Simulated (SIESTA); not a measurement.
BeSe under changes of volume

One of the cells (16.616 Å³/atom); the others are scaled copies at fixed shape and fractional positions:

```
Se Be
1.0
     0.00000    2.55179    2.55179
     2.55179    0.00000    2.55179
     2.55179    2.55179    0.00000
Se Be
1 1
Direct
  0.75000 0.75000 0.75000
  0.00000 0.00000 0.00000
```

| Property | Result |
| --- | --- |
| Program | SIESTA 5.4.2 |
| Functional | PBE |
| Potentials or basis | PseudoDojo 0.4 standard (PBE files) |
| Basis | DZP (energy shift 0.003 Ry; two zetas on semicore shells) |
| Grid cutoff | 800 Ry |
| Energy shift | 0.003 Ry |
| k mesh | 9 × 9 × 9 |
| Occupations | fermi-dirac, width 0.05 eV |
| Spin | no spin polarisation |

```tsv
volume (Å³/atom)	energy over the lowest point (meV/atom)	pressure (GPa)	gap on the mesh (eV)
15.313	86.48	14.7	2.74
15.639	?	?	?
15.965	36.16	8.1	2.82
16.616	16.18	4.3	2.89
16.942	7.03	4.4	2.92
17.268	0.00	2.0	2.96
```

**Question.** What does the run at 15.639 Å³/atom give?

**Answer.** Energy over the lowest point 57.67 meV/atom; pressure 12.9 GPa; gap on the mesh 2.78 eV.

Worked out: A Birch-Murnaghan fit of order 3 (a polynomial in V^(-2/3)) to the other rows has no minimum within the range. It gives 55.98 meV/atom at 15.639 Å³/atom, against the run's 57.67, and -dE/dV = 11.9 GPa, against 12.9. A straight line through the other rows of the gap, of slope 1.8 eV per unit of ln V, gives 2.78 eV, against the run's 2.78.

Energies are extrapolated to zero smearing.

Caveats: short orbitals over semicore shells can move pressures by several GPa; an odd mesh through Γ misses points on the zone boundary, where band edges often lie; the basis of atomic orbitals isn't converged, which shifts pressures, moduli and gaps. Spin-orbit coupling on Se is left out.

Cost: 6 timed runs behind this (PBE single point; inputs of 2 atoms) took 33 to 37 s of wall time each (median 35 s), on one thread of Arm Neoverse V1. Launch command of the longest: `siesta BeSe.fdf > BeSe.out 2>&1`. The hosts were shared with other jobs, which can slow a run.
